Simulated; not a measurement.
A first try at a check of forces and pressure against finite differences of CsHgBr3 (distorted cell), using the DFT code, driven from Python.

Run as a notebook:

**Cell 1**
```python
import dft as az
import numpy as np
```

**Cell 2**
```python
vectors0 = np.array([
    [6.00495, 0.00471, 0.02569],
    [0.00471, 5.82984, -0.14431],
    [0.02569, -0.14431, 5.90398],
])
sites = [
    ("Cs", [0.00168, 0.99771, 0.00045]),
    ("Hg", [0.49939, 0.49833, 0.49504]),
    ("Br", [0.00587, 0.50123, 0.4971]),
    ("Br", [0.49789, 0.99594, 0.5035]),
    ("Br", [0.4962, 0.4993, 0.99937]),
]
```

**Cell 3**
```python
def on_lattice(cell):
    crystal = az.Crystal(lattice=az.Lattice.of(cell))
    for symbol, position in sites:
        crystal = crystal.atom(symbol, position)
    return crystal
```

**Cell 4**
```python
def solve(crystal):
    return (
        crystal.calculation()
        .functional("pbesol")
        .occupations("Fixed")
        .basis(540, xc_grid=2)
        .kpoints(2, 2, 2)
        .scf(tolerance=1e-09)
        .forces()
        .stress()
        .run(threads=1)
    ).report
```

**Cell 5**
```python
centre = solve(on_lattice(vectors0))
start = on_lattice(vectors0)
# central difference: F = -(E(+h) - E(-h)) / 2h
print(f"force on atom 4 along z: analytic {centre['forces_ev_ang'][4][2]:.4f} eV/A")
for h in (0.005, 0.02):
    shift = np.eye(3)[2] * h @ np.linalg.inv(vectors0)
    plus, minus = (solve(start.move(4, to=np.array(sites[4][1]) + sign * shift))["lagrangian_ev"] for sign in (1, -1))
    print(f"  step {h} A: numerical {-(plus - minus) / (2 * h):.4f} eV/A")
# P = -dF/dV; the difference feels the change of the plane-wave count with the cell
volume = abs(np.linalg.det(vectors0))
larger, smaller = (solve(on_lattice(vectors0 * (1 + sign * 0.005) ** (1 / 3)))["lagrangian_ev"] for sign in (1, -1))
numerical = -(larger - smaller) / (0.01 * volume) * 160.21766
print(f"pressure: analytic {np.trace(centre['stress_gpa']) / 3:.3f}, numerical {numerical:.3f} GPa")
```
Output:
```text
DeckWarning: output.stress: scf.convergence.dr2_threshold = 1e-9 eV is looser than the 5e-10 eV advised for a printed stress (1e-10 eV for each atom of the cell: 5). What an SCF threshold leaves in a stress goes as its square root, and in the free energy as the threshold itself, and one threshold admits the most on a small cell: of the crystals measured, under no hybrid functional and no lock of [...]
RunWarning: iter 1: σ=0 fill of 25 bands saw a band overlap (occupied 2.1542 eV > unoccupied 1.6317 eV) — on an unconverged iterate often a transient of an unconverged empty band; one that stands at the close is told there (band_overlap_at_count); if the run fails to converge, the spectrum is likely genuinely metallic at σ=0 — use a smearing of finite width or the tetrahedron method (which not [...]
RunWarning: the bands overlap at the fill by count (25 filled at each k-point of a channel): the highest filled level, 2.154839 eV at k-index 7, stands 0.6199 eV over the lowest empty one, 1.534914 eV at k-index 0, so that a fill of the lowest levels lies lower and no gap is reported. A metal, or a carrier in a host's bands, wants a smearing of finite width or the tetrahedron method [...]
force on atom 4 along z: analytic -0.0299 eV/A
  step 0.005 A: numerical -0.0299 eV/A
  step 0.02 A: numerical -0.0296 eV/A
pressure: analytic -2.995, numerical -2.994 GPa
```

The session ran to its end, but the result can't be trusted. Why?

The fault: fixed occupations, though the bands overlap at this level of theory. The correction:

```diff
--- before
+++ after
@@
         .functional("pbesol")
-        .occupations("Fixed")
+        .occupations("fermi_dirac", width=0.05)
         .basis(540, xc_grid=2)
```

Notebook, run cell by cell (the value of a cell's last expression is shown):

(earlier cells as before)

**Cell 4**
```python
def solve(crystal):
    return (
        crystal.calculation()
        .functional("pbesol")
        .occupations("fermi_dirac", width=0.05)
        .basis(540, xc_grid=2)
        .kpoints(2, 2, 2)
        .scf(tolerance=1e-09)
        .forces()
        .stress()
        .run(threads=1)
    ).report
```

**Cell 5**
```python
centre = solve(on_lattice(vectors0))
start = on_lattice(vectors0)
# central difference: F = -(E(+h) - E(-h)) / 2h
print(f"force on atom 4 along z: analytic {centre['forces_ev_ang'][4][2]:.4f} eV/A")
for h in (0.005, 0.02):
    shift = np.eye(3)[2] * h @ np.linalg.inv(vectors0)
    plus, minus = (solve(start.move(4, to=np.array(sites[4][1]) + sign * shift))["lagrangian_ev"] for sign in (1, -1))
    print(f"  step {h} A: numerical {-(plus - minus) / (2 * h):.4f} eV/A")
# P = -dF/dV; the difference feels the change of the plane-wave count with the cell
volume = abs(np.linalg.det(vectors0))
larger, smaller = (solve(on_lattice(vectors0 * (1 + sign * 0.005) ** (1 / 3)))["lagrangian_ev"] for sign in (1, -1))
numerical = -(larger - smaller) / (0.01 * volume) * 160.21766
print(f"pressure: analytic {np.trace(centre['stress_gpa']) / 3:.3f}, numerical {numerical:.3f} GPa")
```
Output:
```text
DeckWarning: output.stress: scf.convergence.dr2_threshold = 1e-9 eV is looser than the 5e-10 eV advised for a printed stress (1e-10 eV for each atom of the cell: 5). What an SCF threshold leaves in a [...]
force on atom 4 along z: analytic -0.0079 eV/A
  step 0.005 A: numerical -0.0079 eV/A
  step 0.02 A: numerical -0.0080 eV/A
pressure: analytic -3.438, numerical -3.437 GPa
```

For a metal this mesh is far too coarse, so the numbers only illustrate the procedure. Pressure is positive in compression. Spin-orbit coupling, which matters for elements this heavy, is left out. The cell is a database structure, distorted on purpose. Warnings are shown shortened and without file and line. The central difference errs as the square of the step, so the shorter step is the fairer test; what remains comes from the finite grid and the SCF threshold. Wall time of the script: 40 s on 1 thread of Arm Neoverse V1, on a shared host, peak memory 0.54 GiB.
